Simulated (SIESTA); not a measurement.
CdCl2:

```
Cd Cl
1.0
     1.92500    1.11140    5.82000
    -1.92500    1.11140    5.82000
     0.00000   -2.22280    5.82000
Cd Cl
1 2
Cartesian
  0.0000 0.0000 0.0000
  0.0000 0.0000 13.0950
  0.0000 0.0000 4.3650
```

Base run:

```yaml
Program: SIESTA 5.4.2
Functional: vdW-DF-cx
Potentials_or_basis: PseudoDojo 0.4 standard (PBE files)
Basis: DZP (energy shift 0.003 Ry; two zetas on semicore shells)
Grid_cutoff: 800 Ry
Energy_shift: 0.003 Ry
k_mesh: 8 × 8 × 8
Occupations: fermi-dirac, width 0.05 eV
Spin: no spin polarisation
```

Its results: band gap on the k mesh 3.56 eV, indirect (least direct gap 3.72 eV); pressure -0.6 GPa; largest force 0.041 eV/Å.

**Question.** The run is repeated on the same cell with these changes: functional from vdW-DF-cx to BLYP. What comes out?

**Answer.** Band gap on the k mesh 3.59 eV, indirect (least direct gap 3.75 eV); pressure 4.3 GPa; largest force 0.265 eV/Å.

Caveats: the potentials were made for another functional, which shifts forces and pressure; the cell's inner coordinates are idealised or old, which leaves forces on the atoms; the basis of atomic orbitals isn't converged, which shifts pressures, moduli and gaps.

Wall-clock times with 3 atoms in the input: BLYP band structure, 2.7 min; vdW-DF-cx band structure, 6.2 min. They ran on one thread of Intel Xeon at 2.5 GHz (Skylake/Cascade Lake). Launch command of the longer: `siesta CdCl2.fdf > CdCl2.out 2>&1`. The times give a sense of scale, and aren't a controlled comparison. The hosts were shared with other jobs, which can slow a run.
